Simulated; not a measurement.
## LiPb: moving Pb off its site

LiPb, R-3m, a = 4.987 Å, c = 6.188 Å (as given, not relaxed at this level: 0.1 GPa). The structure is a COD entry; whether it is the stable form wasn't checked. The program: r2SCAN, PAW, 500 eV, Γ-centred 12×12×12 mesh on 2 atoms, Gaussian smearing 0.15 eV; no spin polarisation.

```xyz
2
Lattice="2.4935 1.4396 2.0627 -2.4935 1.4396 2.0627 0.0000 -2.8792 2.0627" Properties=species:S:1:pos:R:3 pbc="T T T"
Li    0.0000    0.0000    3.0940
Pb    0.0000    0.0000    0.0000
```

Atom 2 (Pb) moves by x along the unit vector (0.577, 0.577, 0.577), with its periodic images; all else is held. y is the free energy of the cell over the start, F the force along the path summed over the moved atoms. Symmetry makes y even in x.

```
 x (Å) y (meV) F (eV/Å)
-0.200        ?         ?
-0.100     7.47      0.15
 0.000     0.00      0.00
 0.025     0.47     -0.04
 0.050     1.87     -0.07
 0.075     4.20     -0.11
 0.125    11.67     -0.19
 0.150    16.79     -0.22
 0.175    22.83     -0.26
```

Task: Fit y = c2 x² + c4 x⁴ to the energies of the other rows, give the force constant, and predict energy and force of the missing row.

Result: Least squares on the rows shown. y = 747.96 x² − 79.991 x⁴. The force constant is 2 c2 = 1.50 eV/Å² (for all images moving together, not for a lone atom). The force −dy/dx at the missing row is 0.30 eV/Å (computed 0.30). At x = -0.200 the fit asked for gives 29.79 meV. The run gave 29.78 meV, so the fit is 0.01 meV too high, a small miss on the scale of the series.

Spin–orbit coupling is left out, which can shift energies with elements as heavy as these.

Timing: 9 of the runs behind this (r2SCAN single point; inputs of 2 atoms) took 23 to 92 s of wall time each (median 60 s), on one thread of Arm Neoverse V1 or virtual AMD Turin (Zen 5). Launch command: `dft run input.yaml --threads 1 --pin off --max-ram 2560MiB --backend cpu --events-out ev --progress --plain --runs-dir out`. The hosts were shared with other jobs. The program was a development build.
